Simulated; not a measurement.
Crystal: GdNi.

```
CELL_PARAMETERS angstrom
1.88900 -5.18250 0.00000
1.88900 5.18250 0.00000
0.00000 0.00000 4.22100
ATOMIC_POSITIONS crystal
Gd 0.14000 0.86000 0.75000
Gd 0.86000 0.14000 0.25000
Ni 0.42800 0.57200 0.75000
Ni 0.57200 0.42800 0.25000
```

Below is the output of the program for this cell. Logs are shortened: lines on timing, memory, paths and dates and some standing lists are left out, and cuts for length are marked.

```text
Warning: RAYON_NUM_THREADS=2 ignored (pool sized by the plan → 2); use --threads N
Engine: dft, aarch64-unknown-linux-gnu
Pseudopotentials: kind: paw
Pseudopotential: Gd, paw, valence charge 18, recommended cutoff 420 eV (normal), Gd.paw
Pseudopotential: Ni, paw, valence charge 18, recommended cutoff 420 eV (normal), Ni.paw
Functional definition: PBE
  parameter kappa = 0.804
  parameter beta = 0.06672455060314922
  exchange = pbe_x(kappa = kappa, mu = beta*pi^2/3)
  correlation = pbe_c(beta = beta)
Crystal: 4 atoms, lattice volume = 82.645 Å³
Basis set: ecut = 420 eV, 1637 PW (Γ), exchange–correlation on 80×80×60 points (8 copies of the dense FFT grid, shifted against one another)
Bands: 53, of which v1, the nominal top of the filled ones, is band 36 counted from 1 (35 counted from 0)
Symmetry: 8 space group operations
Space group: Cmcm (ITA 63), of the structure as read, at distance tolerance 4.4e-5 Å
Magnetic group: BNS 63.457 (UNI 555), of the structure as read, at distance tolerance 4.4e-5 Å
k-points: 84 of 384
Non-local potential: Gd, projectors of the file, l = 0: 3, l = 1: 2, l = 2: 2, l = 3: 3
Non-local potential: Ni, projectors of the file, l = 0: 3, l = 1: 2, l = 2: 3, l = 3: 1
PAW form: soft (Blöchl's): semilocal exchange-correlation on the pseudo side does not see the compensation charge
[... 35 lines left out ...]
Fermi energy:    14.626063 eV
--- Per-component energies (eV) ---
  E_band       = -657.691088
  E_kinetic    = 1376.103874
  E_local      = -12520.868285  (includes V_loc(G=0)·N_el)
  E_nonlocal   = 1854.312991
  E_hartree    = 5314.061316
  E_xc         = -636.229195
  E_vxc        = -724.569018  (∫ρ·V_xc dr)
  E_paw        = -16164.655656  (= ΣΔE_a)
  E_vpaw       = -1270.809760  (= ΣTr[D̂ρ^β])
  E_aug_tail   = 0.001012  (compensation charges beyond the density's cutoff)
  E_ewald      = -9568.254655
  E_smearing   = -0.000982  (= −TS)
  E_closure    = 0.000000  (closes the sum)
  Σ components = -30345.529579   (vs F -30345.529579, Δ=0.00e0)
--- Forces (eV/Å), atoms counted from 1 ---
  atom   1  Gd     0.00000000     0.12414650     0.00000000
  atom   2  Gd     0.00000000    -0.12414650     0.00000000
  atom   3  Ni     0.00000000    -0.02333646     0.00000000
  atom   4  Ni     0.00000000     0.02333646     0.00000000
  max |Σ_I F_I| component: 3.47e-18 eV/Å
--- Stress (GPa, compression-positive) ---
        0.097334       0.000000       0.000000
        0.000000      -0.208596       0.000000
        0.000000       0.000000      -0.379209
  P = ⅓ Tr σ = -0.1635 GPa (-1.635 kbar)
--- Band table (eV; the first three rows and the last of 168) ---
  k-point 0 ↑: bands = ["-88.2834", "-88.2766", "-48.7138", "-48.7012", "-48.6802", "-48.6787", "-48.6716", "-48.6650", "-30.2468", "-30.1859", "-7.9433", "-7.7798", "-7.5868", "-7.4909", "-7.4831", "-7.4620", "8.2552", "10.1910", "10.1961", "10.2073", "10.2162", "10.2231", "10.2366", "10.2473", "10.2523", "10.2693", "10.2749", "10.2855", "10.2930", "10.2934", "10.3042", "11.3278", "11.7488", "12.0545", "12.1203", "12.4324", "12.8816", "13.1779", "13.2844", "13.2953", "13.3820", "13.5484", "15.4298", "15.5143", "15.5842", "16.4293", "16.6593", "16.9365", "17.7494", "18.1713", "19.0279", "19.4089", "19.8142"]
  k-point 1 ↑: bands = ["-88.2829", "-88.2771", "-48.7136", "-48.7027", "-48.6786", "-48.6782", "-48.6721", "-48.6655", "-30.2420", "-30.1892", "-7.9108", "-7.7850", "-7.5797", "-7.5281", "-7.4966", "-7.4922", "8.5800", "10.1903", "10.1951", "10.2037", "10.2167", "10.2301", "10.2357", "10.2463", "10.2554", "10.2671", "10.2859", "10.2898", "10.2925", "10.2956", "10.3003", "11.4047", "11.6676", "12.1753", "12.4741", "12.4867", "12.7776", "12.9897", "13.2556", "13.3766", "13.4496", "13.5396", "14.9932", "15.5162", "15.5841", "15.9909", "16.2757", "16.7523", "17.5615", "18.8923", "19.0145", "19.2903", "20.1194"]
  k-point 2 ↑: bands = ["-88.2817", "-88.2783", "-48.7125", "-48.7061", "-48.6769", "-48.6746", "-48.6734", "-48.6671", "-30.2295", "-30.1990", "-7.8237", "-7.7821", "-7.6293", "-7.5755", "-7.5606", "-7.5126", "9.4578", "10.1811", "10.1958", "10.2193", "10.2207", "10.2265", "10.2412", "10.2623", "10.2634", "10.2668", "10.2689", "10.2824", "10.2868", "10.3157", "10.3194", "11.4122", "11.6823", "12.3231", "12.5465", "12.6391", "12.7181", "12.8318", "13.1942", "13.4911", "13.5444", "13.9168", "14.0037", "15.3615", "15.4718", "15.6446", "15.8003", "16.1851", "17.7660", "18.8263", "19.3942", "19.6497", "20.7765"]
  k-point 83 ↓: bands = ["-88.3294", "-88.3294", "-48.7630", "-48.7630", "-48.7227", "-48.7227", "-48.7152", "-48.7152", "-27.1149", "-27.1149", "-5.7887", "-5.7887", "-5.2422", "-5.2422", "-5.1462", "-5.1462", "11.6188", "11.6188", "12.2935", "12.2935", "12.5228", "12.5228", "12.5745", "12.5745", "13.0519", "13.0519", "13.2667", "13.2667", "14.2906", "14.2906", "15.3814", "15.3814", "15.3896", "15.3896", "15.4640", "15.4640", "15.4654", "15.4654", "15.5388", "15.5388", "15.6135", "15.6135", "15.6164", "15.6164", "17.1659", "17.1659", "17.4574", "17.4574", "19.0569", "19.0569", "19.2133", "19.2133", "20.7780"]
```

Write the input and the command behind it.

Single point with PBE, collinear spin, ferromagnetic start. The files as run (others can give the same):

input.yaml
```yaml
crystal:
  lattice:
    - [1.889, -5.1825, 0.0]
    - [1.889, 5.1825, 0.0]
    - [0.0, 0.0, 4.221]
  atoms:
    - { symbol: Gd, position: [0.14, 0.86, 0.75], spin: 7.0 }
    - { symbol: Gd, position: [0.86, 0.14, 0.25], spin: 7.0 }
    - { symbol: Ni, position: [0.428, 0.572, 0.75], spin: 1.0 }
    - { symbol: Ni, position: [0.572, 0.428, 0.25], spin: 1.0 }
hamiltonian:
  xc: pbe
  pseudopotentials: { kind: paw }
magnetization:
  spin_polarized: true
kpoints:
  mp_grid: { grid: [8, 8, 6] }
scf:
  occupations: { method: gaussian, width: 0.021 }
output:
  forces: true
  stress: true
  eigenvalues: true
  write_density: true
  write_potential: true
  elf: true
  volumetric_format: npy
```

Potentials or basis: built-in PAW.
The run is started by
```bash
$ dft run input.yaml --threads 2 --pin off --max-ram 5632MiB --backend cpu --events-out ev --progress --plain --runs-dir out
```

Caveat: spin-orbit coupling is left out, which moves the levels of the heavy elements; without U or exact exchange the f levels are misplaced, which can close gaps and shift moments and volumes.

The PBE single point behind this (4 atoms in its input) took 48 s on 2 threads of Arm Neoverse V1, with a peak memory of 0.81 GiB. The host was shared, so the time is rough. The program was a development build.
